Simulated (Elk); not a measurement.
The system is MoS2.

```
CELL_PARAMETERS angstrom
1.58000 0.91221 6.15000
-1.58000 0.91221 6.15000
0.00000 -1.82443 6.15000
ATOMIC_POSITIONS crystal
Mo 0.00000 0.00000 0.00000
S 0.41700 0.41700 0.41700
S 0.25000 0.25000 0.25000
```

Measurements of this composition are mostly on another form, of space group No. 194.

Base run:

* Program: Elk 11.2.3 (patched build)
* Functional: TB-mBJ
* Potentials or basis: APW+lo
* rgkmax: 8
* k mesh: 10 × 10 × 10
* Occupations: fermi-dirac, width 0.05 eV
* Spin: no spin polarisation

Its results: band gap on the k mesh 1.17 eV, indirect (least direct gap 1.96 eV).

Problem. The run is repeated on the same cell with these changes: functional from TB-mBJ to LDA. What comes out?

Solution. Band gap on the k mesh 0.88 eV, indirect (least direct gap 1.96 eV).

Caveats: this is a model potential without an energy functional, so only levels have meaning (some runs).

A k mesh can miss the band edges.

Not every run made on this cell is shown here.

Wall time of the runs with 3 atoms in the input: LDA band structure, 92 s; TB-mBJ band structure, 14 min. They ran on 8 threads of Intel Xeon Platinum 8259CL (Skylake/Cascade Lake). Launch command: `OMP_NUM_THREADS=8 elk`. This isn't a like-for-like benchmark. The hosts were shared with other jobs.
